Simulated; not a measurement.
**WS2: from supercell energies to defect levels (Li interstitial)**

Method: DFT PBE, scalar-relativistic, plane waves, PAW. (420 eV cutoff, 2×2×2 k-mesh, shifted by half a step, Gaussian smearing of 0.01 eV, collinear spin in charge 0 alone)

Host crystal, relaxed:

```xyz
3
Lattice="1.5939 0.9202 7.4744 -1.5939 0.9202 7.4744 0.0000 -1.8404 7.4744" Properties=species:S:1:pos:R:3 pbc="T T T"
W     0.0000    0.0000    0.0152
S     0.0000    0.0000    9.0607
S     0.0000    0.0000    5.9186
```

The Li interstitial was set at (0.812, 0.844, 0.844) of the host cell, in a supercell of 48 sites (1052 Å³), relaxed at fixed cell in each charge q. The host's Kohn–Sham gap is 1.64 eV and its static dielectric constant 8.8 (mean). For each charge: the supercell's free energy over the neutral one with q electrons exchanged at the valence band top, F(q) − F(0) + qE_v; the image-charge term; and the term that aligns the potential far from the defect with the host's.

Spin-orbit coupling is left out, which matters for the bands and energies of heavy elements.

| q | F(q) − F(0) + qE_v (eV) | image charge (eV) | alignment (eV) |
| --- | --- | --- | --- |
| +1 | -1.867 | 0.266 | 0.054 |
| 0 | 0.000 | 0.000 | 0.000 |

**Question.** Add the terms and find the levels between neighbouring charges, ε(q/q′) = [A(q′) − A(q)]/(q − q′), with and without the two corrections.

**Answer.** A(q): -1.547 eV for +1, 0.000 eV for 0.
```csv
level,corrected (eV over E_v),uncorrected (eV)
(+1/0),1.55,1.87
```

As a check, a point charge in a simple cubic cell of this volume has q²αe²/(2εL) = 0.228 q² eV (e² = 14.40 eV Å, α = 2.837, L = 10.17 Å); the shape of the real cell and the anisotropy of ε can change it somewhat. The term grows as q², so it pushes donor levels down and acceptor levels up.

**Question.** Which of these charges is lowest with the Fermi level at the valence band top, at mid-gap and at the conduction band bottom?

**Answer.** The line A(q) + qE_F that lies lowest gives the charge: +1 at E_F = 0.00 eV, +1 at E_F = 0.82 eV, 0 at E_F = 1.64 eV. In charge 0 the cell has partly filled levels, from a carrier spread over the host's bands, a defect level that the small cell broadens into a band, or a degenerate defect level that the symmetric start can't split, so the levels beside it are doubtful. Charges beyond those computed could lie lower near the band edges.

**Question.** The neutral defect forms at -0.07 eV with atoms taken from and returned to the elements. What are the formation energies at those three Fermi levels, and what share of sites would hold the defect at 1200 K with E_F at mid-gap, if the host still stood at that temperature?

**Answer.** E_f = E_f(0) + A(q) + qE_F = -1.61, -0.80, -0.07 eV. With E_f this low the dilute formula fails: the defect would form in large numbers and pin the Fermi level, or these chemical potentials lie outside the host's range of stability. This is the Li-rich limit; a poorer supply of Li, or a competing compound of it, raises E_f. The small cell and the narrow Kohn–Sham gap leave errors of tenths of an eV or more.

Time and hardware: 5 of the runs behind this took 3.3 to 85 s of wall time each (median 14 s), on 1 to 10 threads of various Intel Xeon processors (where recorded). For example: PBE single point (48 atoms), 14 s on 4 threads; PBE relaxation (49 atoms), 85 s on 4 threads. Launch command of the longest: `dft run input.yaml --threads 4 --pin off --max-ram 6144MiB --backend cpu --events-out ev --progress --plain --runs-dir out`. The times give a sense of scale, and aren't a controlled comparison. Some machines were shared, and the program was a development build.
